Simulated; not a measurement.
**K₂Te: what symmetry allows forces and stress to be**

```
K Te
1.0
     0.11022    4.18662    4.43118
     4.10274    0.19410    4.34730
     4.29684    4.29684    0.00000
K Te
2 1
Direct
  0.22595 0.26739 0.25333
  0.77405 0.73261 0.74667
  0.00000 0.00000 0.00000
```

Theory: DFT PBE, scalar-relativistic, plane waves, PAW.

Cutoff 420 eV; k points 6×6×6 on the computed 3-atom cell (Γ-centred); Gaussian smearing, width 0.02 eV; no spin polarisation.

This distorted cell has space group C2/m, with 4 operations.

**Question.** Without a calculation: in which directions can each atom feel a force?

**Answer.** A force must be left unchanged by every operation that keeps its atom in place, so it lies in the space that those operations leave fixed. Atoms that the group maps onto each other feel forces of one size.
```tsv
atom	site symmetry	operations at the site	equivalent to atom	allowed force (Cartesian)
K1	m	2	1	in the plane normal to (0.71, 0.71, 0.00)
K2	m	2	1	in the plane normal to (0.71, 0.71, 0.00)
Te3	2/m	4	3	none
```

That leaves 2 independent force components of 9. A relaxation in this cell that keeps the symmetry moves the atoms in these directions alone.

**Question.** And the stress tensor?

**Answer.** It must be invariant under the point group, which leaves 4 independent components: xx = yy. Further linear relations between components hold in this frame.

**Question.** Do the computed values obey this?

**Answer.** Yes. Forces (eV/Å):
```
K1  -0.146  0.146 -0.038
K2   0.146 -0.146  0.038
Te3  0.000  0.000  0.000
```

Stress (GPa, compression positive, xx yy zz yz xz xy): -0.44 -0.44 -1.29 -0.35 0.35 -0.47. The program imposes the same operations on density, forces and stress, so this confirms the analysis and is no independent test of the calculation.

The PBE single point behind this (3 atoms in its input) took 30 s on one thread (processor not recorded). Launch command: `dft run input.yaml --threads 1 --pin off --max-ram 1331MiB --backend cpu --events-out ev --progress --plain --runs-dir out`. The program was a development build.
